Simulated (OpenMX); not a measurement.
A run of OpenMX 3.8.5 is set up as follows.

File LiBr.dat:

```
System.CurrrentDirectory             ./
System.Name                          LiBr
DATA.PATH                            ./DFT_DATA13
level.of.stdout                      1
level.of.fileout                     0
Species.Number                       2
<Definition.of.Atomic.Species
  Br  Br7.0-s3p2d2           Br_PBE13
  Li  Li8.0-s3p2             Li_PBE13
Definition.of.Atomic.Species>

Atoms.Number                         2
Atoms.SpeciesAndCoordinates.Unit     FRAC
<Atoms.SpeciesAndCoordinates
    1  Br    0.4808580000    0.5111240000    0.5088190000   3.500  3.500
    2  Li    0.0186030000   -0.0068530000   -0.0010860000   1.500  1.500
Atoms.SpeciesAndCoordinates>

Atoms.UnitVectors.Unit               Ang
<Atoms.UnitVectors
     0.0000000000    2.7506500000    2.7506500000
     2.7506500000    0.0000000000    2.7506500000
     2.7506500000    2.7506500000    0.0000000000
Atoms.UnitVectors>

scf.XcType                           GGA-PBE
scf.SpinPolarization                 off
scf.ElectronicTemperature            580.226
scf.energycutoff                     260.0
scf.maxIter                          100
scf.EigenvalueSolver                 band
scf.Kgrid                            3 3 3
scf.Mixing.Type                      rmm-diisk
scf.Init.Mixing.Weight               0.05
scf.Min.Mixing.Weight                0.001
scf.Max.Mixing.Weight                0.3
scf.Mixing.History                   25
scf.Mixing.StartPulay                8
scf.criterion                        1.0e-8
scf.stress.tensor                    on
MD.Type                              nomd
```

Potentials or basis: OpenMX 2013 PBE set, Br7.0-s3p2d2, Li8.0-s3p2, grid cutoff 260 Ry.

Run with:

```sh
$ openmx LiBr.dat -nt 1 > LiBr.std
```

(1) What does it give for the largest force?

(2) Estimate the pressure.

(3) What does it give for the band gap on the k mesh?

(4) What does it give for the Mulliken charges?

Answers

(1) 0.071 eV/Å.

(2) 1.3 GPa.

(3) 4.96 eV, direct.

(4) Br -0.28; Li +0.28 e.

Caveat: the k mesh is coarse (spacing up to 0.66 Å⁻¹), so the values aren't converged; the basis of atomic orbitals isn't converged, which shifts pressures, moduli and gaps.

The PBE single point behind this (2 atoms in its input) took 27 s (wall time) on one thread of Arm Neoverse V2. The host was shared, so the time is rough.
